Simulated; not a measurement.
Pb: equation of state with PBE

Crystal: Pb.

```xyz
2
Lattice="3.4800 0.0000 0.0000 -1.7400 3.0138 0.0000 0.0000 0.0000 5.5900" Properties=species:S:1:pos:R:3 pbc="T T T"
Pb    1.7400    1.0046    4.1925
Pb    0.0000    2.0092    1.3975
```

This isn't the form of Pb at room conditions, which is fcc.

- Program: an electronic-structure code
- Task: equation of state
- Functional: PBE
- Potentials or basis: built-in PAW
- Cutoff: 420 eV
- Density cutoff: 1680 eV
- k mesh: 9 × 9 × 5
- Occupations: fermi-dirac, width 0.05 eV
- Spin: no spin polarisation

The equilibrium volume is 32.13 Å³/atom (rough: see the caveat) and the bulk modulus at fixed shape and positions is 35 GPa (rough).

Energy against volume, from the lowest point:
```tsv
volume (Å³/atom)	energy (meV/atom)
27.555	95.25
28.141	68.03
28.727	46.08
29.314	28.80
29.900	15.66
30.486	6.20
31.073	0.00
```

All runs of the series together: 8.5 s on 2 threads of Arm Neoverse V1 (shared host).

Caveat: the minimum lies near or beyond the end of the volumes run; the cell was scaled at fixed shape and fractional positions, which overstates the stiffness of a crystal with free parameters, most of all of layers and chains. Spin-orbit coupling is left out, which matters for the levels of Pb.
